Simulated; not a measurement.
Sr4Ti3O10 — ⁸⁷Sr nuclear quadrupole resonance

Cell: a computed structure from the Materials Project (it need not be an observed phase), taken as it stands.

```cif
data_Sr4Ti3O10
_symmetry_space_group_name_H-M 'I4/mmm'
_symmetry_Int_Tables_number 139
_cell_length_a 3.9107
_cell_length_b 3.9107
_cell_length_c 28.1832
_cell_angle_alpha 90.000
_cell_angle_beta 90.000
_cell_angle_gamma 90.000
loop_
_atom_site_label
_atom_site_type_symbol
_atom_site_symmetry_multiplicity
_atom_site_Wyckoff_symbol
_atom_site_fract_x
_atom_site_fract_y
_atom_site_fract_z
Sr1 Sr 4 e 0.0000 0.0000 0.5685
Sr3 Sr 4 e 0.0000 0.0000 0.2976
Ti5 Ti 2 a 0.0000 0.0000 0.0000
Ti6 Ti 4 e 0.0000 0.0000 0.8599
O8 O 8 g 0.0000 0.5000 0.1389
O9 O 4 e 0.0000 0.0000 0.7906
O11 O 4 c 0.5000 0.0000 0.0000
O13 O 4 e 0.0000 0.0000 0.0695
```

One atom of each set is listed; the run and its k-mesh use a cell of 17 atoms with edges of 14.36, 14.36, 14.36 Å.

Computed with an electronic-structure code: DFT, r2SCAN, plane waves and PAW (field gradients read without the response of the frozen cores, which leaves them typically 4 to 6 % off), scalar-relativistic, 500 eV cutoff, Γ-centred 8×8×8 k-points, Fermi–Dirac smearing 0.02 eV.

⁸⁷Sr: I = 9/2, Q = 305.0 mb (year-2017 value). Static lattice, zero field.

Sites with a gradient: Sr1 (2 atoms; 12 O at 2.75–2.79 Å); Sr3 (2 atoms; 9 O at 2.49–2.77 Å).

Task: The simulated spectrum has lines at 0.220, 0.440, 0.661, 0.881, 1.40, 2.81, 4.21, 5.61 MHz. Sort them into the sets that belong together, and say which site each set most likely comes from.

Result: For I = 9/2 and η = 0 the lines are |C_Q|/24 times 1, 2, 3 and 4; η shifts the lowest up most. Sr1: 0.220, 0.440, 0.661, 0.881 MHz (|C_Q| = 5.29 MHz, η = 0.00). Sr3: 1.40, 2.81, 4.21, 5.61 MHz (|C_Q| = 33.7 MHz, η = 0.00).

The sites follow from the calculation. An axis of threefold or higher order runs through Sr1 and Sr3, so V_zz lies along it and η is zero. Like point charges on the first shell alone (each adding as 1/d³) would give the same order.

Without spin–orbit coupling (the program notes it for Sr) the gradients can shift by some per cent, and by up to a factor of two, as the program warns.

The run behind this (17 atoms in its input) took 2.5 min of wall time on one thread of Intel Xeon Platinum 8259CL (Skylake/Cascade Lake), with a peak memory of 1.4 GiB. Launch command: `dft run input.yaml --threads 1 --pin off --max-ram 3072MiB --backend cpu --events-out ev --progress --plain --runs-dir out`. The host was shared with other jobs. The program was a development build.
